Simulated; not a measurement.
The following input was run with an electronic-structure code.

```yaml
crystal:
  lattice:
    - [3.1431208272, 0.0, 0.0]
    - [-1.5715604136, 6.3484651448, 0.0]
    - [0.0, 0.0, 28.0249969866]
  atoms:
    - { symbol: S, position: [0.898991097, 0.797982194, 0.2676182268] }
    - { symbol: Mo, position: [0.5306428728, 0.0612857456, 0.2917170059] }
    - { symbol: S, position: [0.6725497357, 0.3450994715, 0.3478568093] }
    - { symbol: S, position: [0.4296315151, 0.8592630302, 0.3637494678] }
    - { symbol: Mo, position: [0.0612832909, 0.1225665818, 0.3878482468] }
    - { symbol: S, position: [0.2031901538, 0.4063803076, 0.4439880503] }
    - { symbol: S, position: [0.9602719332, 0.9205438663, 0.4598807088] }
    - { symbol: Mo, position: [0.591923709, 0.1838474179, 0.4839794878] }
    - { symbol: S, position: [0.7338305719, 0.4676611438, 0.5401192912] }
    - { symbol: S, position: [0.4909123512, 0.9818247025, 0.5560119497] }
    - { symbol: Mo, position: [0.122564127, 0.2451282541, 0.5801107288] }
    - { symbol: S, position: [0.26447099, 0.52894198, 0.6362505322] }
    - { symbol: S, position: [0.0215527693, 0.0431055387, 0.6521431907] }
    - { symbol: Mo, position: [0.6532045451, 0.3064090902, 0.6762419697] }
    - { symbol: S, position: [0.7951114081, 0.5902228161, 0.7323817732] }
basis:
  ecutwfc: 420
kpoints:
  mp_grid: { grid: [9, 4, 1] }
hamiltonian:
  xc: pbesol
scf:
  occupations: { method: gaussian, width: 0.05 }
  max_iter: 95
output:
  forces: true
  stress: true
  eigenvalues: true
efield:
  axis: 3
  dipole_correction: true
  ramp_width: 0.04
  ramp_position: 0.682
```

Launched with
```bash
dft run input.yaml --threads 2 --pin off --max-ram 5120MiB --backend cpu --events-out ev --progress --plain --runs-dir out
```

These are results of DFT PBEsol, scalar-relativistic, plane waves, PAW, not measurements.

Part of what the program printed, abridged:

```
Warning: crystal.symmetry: narrowed to the stabiliser of the k-point mesh — unitary ops 2 → 1; excluded 1 operation that carries a point of the 9×4×1 mesh (shift [0, 0, 0]) off the mesh (the run samples exactly the mesh kpoints.mp_grid names, as under crystal.symmetry.detect: false, and its converged state has the mesh's symmetry, not the crystal's; ε∞, the Born charges and the force constants of a linear response (`dielectric:` by the response, `phonons.method: dfpt`) are averaged over those of the crystal's operations that the state keeps within a tolerance, where `mesh_tensors`, `unaveraged_element` or `gamma_mean_max_change_ev_ang2` stands beside them; a row that `dielectric.field_direct ...
Pseudopotentials: kind: paw
Pseudopotential: S, paw, valence charge 6, recommended cutoff 420 eV (normal)
Pseudopotential: Mo, paw, valence charge 14, recommended cutoff 420 eV (normal)
Functional definition: PBEsol
Crystal: 15 atoms, lattice volume = 559.211 Å³
Basis set: ecut = 420 eV, 10905 PW (Γ), exchange–correlation on 48×90×384 points (8 copies of the dense FFT grid, shifted against one another)
Bands: 80, of which v1, the nominal top of the filled ones, is band 65 counted from 1 (64 counted from 0)
Symmetry: 1 space group operations
k-points: 19 of 36 (time reversal used)
Initial density: superposition of atomic densities (neutral atoms: chi_scale 0, normalization atom), corrected by the library's trained network
Initial wavefunctions: pseudopotential atomic-orbital guess
Functional: x = pbesol(κ = 0.804, μ = 0.12345679), c = pbesol(β = 0.046)
Error: efield: ion 13 (Mo) at fractional coordinate 0.6762 along the field axis lies inside the sawtooth ramp with 2 of the planes that the density is read on at each end, [0.6716, 0.7324] — the ramp must sit in vacuum (an ion there feels the fictitious reversed slope); set or move the ramp (efield.ramp_position / ramp_width) or move the geometry
```

The program refused the input.

The run took 0.3 s on 2 threads of AMD EPYC 9R45 96-Core Processor (Zen 5), on a shared host, peak memory 0.75 GiB.